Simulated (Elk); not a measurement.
CuI:

```xyz
4
Lattice="4.0902 0.0000 0.0000 0.0000 4.0902 0.0000 0.0000 0.0000 6.5515" Properties=species:S:1:pos:R:3 pbc="T T T"
I     0.0000    2.0451    4.8680
I     2.0451    0.0000    1.6835
Cu    0.0000    0.0000    0.0000
Cu    2.0451    2.0451    0.0000
```

Measurements of this composition are mostly on another form, of space group No. 216.

Base run:

* Program: Elk 11.2.3 (patched build)
* Functional: LDA
* Potentials or basis: APW+lo
* rgkmax: 8
* k mesh: 7 × 7 × 4
* Occupations: fermi-dirac, width 0.05 eV
* Spin: no spin polarisation

Its results: band gap on the k mesh 1.40 eV, direct.

Question: The run is repeated on the same cell with these changes: functional from LDA to TB-mBJ. What comes out?

Answer: Band gap on the k mesh 2.63 eV, direct.

Caveats: spin-orbit coupling is left out, which moves the levels of the heavy elements; some core charge leaks from the spheres; this is a model potential without an energy functional, so only levels have meaning (some runs).

Wall time of the runs with 4 atoms in the input: LDA band structure, 41 s; TB-mBJ band structure, 6.9 min. They ran on 8 threads of AMD EPYC 7R43 (Zen 3). Launch command: `OMP_NUM_THREADS=8 elk`. The times give a sense of scale, and aren't a controlled comparison. The hosts were shared with other jobs.
